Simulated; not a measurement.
All cells below were computed with PBE (plane-wave PAW, no spin polarisation, atoms fixed as given).

Question: Rank them by the largest force on an atom, smallest first.
A.
Cs2ThCl6 (420 eV, 4×4×4 mesh on the cell that ran, as a rule the primitive one, fermi-dirac 0.1 eV)
Space group P-3m1 (No. 164). a = 7.641 Å, b = 7.641 Å, c = 6.060 Å, α = 90.00°, β = 90.00°, γ = 120.00°
```csv
atom,site,symmetry,x,y,z
Th,1a,-3m.,0.0000,0.0000,0.0000
Cl,6i,.m.,0.1780,0.8220,0.2560
Cs,2d,3m.,0.3333,0.6667,0.7500
```
B.
WC (420 eV, 10×10×9 mesh on the cell that ran, as a rule the primitive one, methfessel-paxton 0.0222 eV)
Space group P-6m2 (No. 187). a = 2.921 Å, b = 2.921 Å, c = 2.853 Å, α = 90.00°, β = 90.00°, γ = 120.00°
```json
{"atom": "W", "site": "1c", "symmetry": "-6m2", "x": "0.3333", "y": "0.6667", "z": "0.0000"}
{"atom": "C", "site": "1f", "symmetry": "-6m2", "x": "0.6667", "y": "0.3333", "z": "0.5000"}
```
C.
AlBW (420 eV, 8×8×8 mesh on the cell that ran, as a rule the primitive one, fermi-dirac 0.1 eV)
Space group Cmcm (No. 63). a = 3.212 Å, b = 13.953 Å, c = 3.113 Å, α = 90.00°, β = 90.00°, γ = 90.00°
```tsv
atom	site	symmetry	x	y	z
W	4c	m2m	0.0000	0.9100	0.2500
Al	4c	m2m	0.5000	0.8006	0.7500
B	4c	m2m	0.5000	0.9645	0.7500
```

Answer: B (0.00 eV/Å), C (0.33 eV/Å), A (1.26 eV/Å).

Origins: Cs2ThCl6, a database entry at a rescaled volume; WC, a database entry at a rescaled volume; AlBW, a database entry at a rescaled volume.

Timing: 3 timed runs behind this (inputs of 2 to 9 atoms) took 16 to 85 s of wall time each, on one thread (processor not recorded). The program was a development build.
